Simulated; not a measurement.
A surface is cut from this relaxed crystal of AlCl3:

```
Al Cl
1.0
     2.96691   -5.13781    0.00534
     2.96691    5.13781    0.00534
    -1.92124    0.00000    6.25145
Al Cl
2 6
Direct
  0.83337 0.16663 0.00000
  0.16663 0.83337 0.00000
  0.07246 0.43169 0.78774
  0.56831 0.92754 0.21226
  0.92754 0.56831 0.21226
  0.43169 0.07246 0.78774
  0.20889 0.20889 0.21260
  0.79111 0.79111 0.78740
```

Miller indices refer to the conventional cell of C2/m (No. 12), a = 5.934 Å, b = 10.276 Å, c = 6.540 Å, α = 90.00°, β = 106.98°, γ = 90.00°. The bulk's gap is 5.30 eV.

The (010) slab of 9 planes, 13.7 Å thick with 15 Å of vacuum as cut; outer planes AlCl2 (top) and Cl (bottom).

Method: DFT PBEsol, scalar-relativistic, plane waves, PAW. Plane waves to 420 eV, a k mesh through Γ of 5×5×1 on the computed 24-atom cell and Gaussian smearing (0.05 eV); no spin polarisation. A dipole correction removes the field between periodic images along c.

This cut of an insulator is polar or leaves open shells, so the slab is metallic here; real surfaces compensate by reconstruction or adsorbates.

With the atoms at the bulk's places:

| Item | Value |
| --- | --- |
| Surface energy (mean of both faces) | 1.10 J/m² |
| Gap of the slab on the mesh | none (metal or semimetal) |
| Work function | 4.16 eV (top), 8.13 eV (bottom) |
| Dipole of the slab along +c, per cell | 0.82 e·Å |

Q: What changes when all atoms relax within this surface cell and its symmetry?

A: The energy falls by 0.138 J/m² a face, and the largest move is 0.37 Å.

For the relaxed slab, the surface energy (mean of both faces) is 0.96 J/m² and the gap of the slab on the mesh is none (metal or semimetal). The work function is 3.18 eV (top), 8.04 eV (bottom) and the dipole of the slab along +c, per cell is 1.00 e·Å.

```csv
plane (bottom to top),atoms,"spacing to next, bulk (Å)",relaxed (Å),change (%),rumpling (Å)
1,Cl2,1.801,1.706,-5.3,0.000
2,AlCl2,1.535,1.559,+1.5,0.335
3,AlCl2,1.801,1.907,+5.9,0.142
4,Cl2,1.801,1.706,-5.3,0.000
5,AlCl2,1.535,1.555,+1.3,0.331
6,AlCl2,1.801,1.917,+6.5,0.126
7,Cl2,1.801,1.659,-7.9,0.000
8,AlCl2,1.535,1.545,+0.6,0.243
9,AlCl2,,,,0.392
```

Spin polarisation was left out, and a magnetic state may lie lower.

Wall times, where recorded: PBEsol cell relaxation (8 atoms), 40 s; PBEsol single point (2 runs, 8 to 24 atoms), 21 s to 3.2 min each; PBEsol relaxation (24 atoms), 21 min. They ran on 2 threads of Arm Neoverse V2. Launch command: `dft run input.yaml --threads 2 --pin off --max-ram 5120MiB --backend cpu --events-out ev --progress --plain --runs-dir out`. The times give a sense of scale, and aren't a controlled comparison. The hosts were shared, so the times are rough. The program was a development build.
